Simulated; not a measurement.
AlAs under changes of volume

One of the cells (22.675 Å³/atom); the others are scaled copies at fixed shape and fractional positions:

```
CELL_PARAMETERS angstrom
0.00000 2.83040 2.83040
2.83040 0.00000 2.83040
2.83040 2.83040 0.00000
ATOMIC_POSITIONS crystal
As 0.75000 0.75000 0.75000
Al 0.00000 0.00000 0.00000
```

| Item | Value |
| --- | --- |
| Program | unnamed code |
| Functional | r2SCAN |
| Potentials or basis | built-in PAW |
| Cutoff | 500 eV (not typed: the program's choice for these potentials) |
| k mesh | 8 × 8 × 8 |
| Occupations | fermi-dirac, width 0.05 eV |
| Spin | no spin polarisation |

```tsv
volume (Å³/atom)	energy over the lowest point (meV/atom)	pressure (GPa)	gap on the mesh (eV)
21.314	?	?	?
21.768	13.55	4.2	1.74
22.221	4.30	2.4	1.77
22.675	0.00	0.7	1.80
23.128	0.17	-0.8	1.83
23.582	4.38	-2.1	1.86
24.035	12.21	-3.4	1.88
```

Question: What does the run at 21.314 Å³/atom give?

Answer: Energy over the lowest point 28.29 meV/atom; pressure 6.2 GPa; gap on the mesh 1.70 eV.

Worked out: A Birch-Murnaghan fit of order 3 (a polynomial in V^(-2/3)) to the other rows has its minimum at 22.88 Å³/atom with B0 = V·E''(V) = 76 GPa and B' = 4.2. It gives 28.33 meV/atom at 21.314 Å³/atom, against the run's 28.29, and -dE/dV = 6.3 GPa, against 6.2. A straight line through the other rows of the gap, of slope 1.44 eV per unit of ln V, extrapolates to 1.71 eV, against the run's 1.70.

Energies are extrapolated to zero smearing.

Caveats: the PAW data sets come from PBE, with cores solved anew for the run's functional, which leaves a small shift of forces and pressure.

A mesh can miss the band edges. Spin-orbit coupling on As is left out.

Cost: 7 timed runs behind this (r2SCAN single point; inputs of 2 atoms) took 2.1 to 2.6 s of wall time each (median 2.3 s), on 2 threads of AMD EPYC 7R43 (Zen 3). Launch command: `dft run input.yaml --threads 2 --pin off --max-ram 5632MiB --backend cpu --events-out ev --progress --plain --runs-dir out`. The hosts were shared, so the times are rough. The program was a development build.
